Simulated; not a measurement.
**Ga2AsP: the effect of functional**

Ga2AsP:

```
As Ga P
1.0
     1.96511    1.13456    6.41726
    -1.96511    1.13456    6.41726
     0.00000   -2.26911    6.41726
As Ga P
1 2 1
Direct
  0.87507 0.87507 0.87507
  0.49751 0.49751 0.49751
  0.00244 0.00244 0.00244
  0.37498 0.37498 0.37498
```

The cell comes from a database or a generator and needn't be the stable form of this composition.

Alike in all runs:

```yaml
Program: an electronic-structure code
Task: band structure
Potentials_or_basis: all-electron LAPW, scalar-relativistic
Cutoff: 299 eV (chosen from the basis error)
Basis_error_allowed: 0.002 eV/atom
k_mesh: 8 × 8 × 8
Occupations: fermi-dirac, width 0.05 eV
Spin: no spin polarisation
```

| functional | gap on the mesh (eV) | pressure (GPa) | largest force (eV/Å) |
| --- | --- | --- | --- |
| PBEsol | ? | ? | ? |
| LDA | 0.79 | -2.5 | 0.01 |
| r2SCAN | 1.46 | 0.1 | 0.02 |

Problem. What does the run with functional PBEsol give?

Solution. gap on the mesh 0.93 eV; pressure -0.4 GPa; largest force 0.02 eV/Å.

Wall time of the runs with 4 atoms in the input: LDA band structure, 67 s; PBEsol band structure, 68 s; r2SCAN band structure, 72 s. They ran on 2 threads of Arm Neoverse V2. Each time covers all that its run computed. The hosts were shared, and the program was a development build.
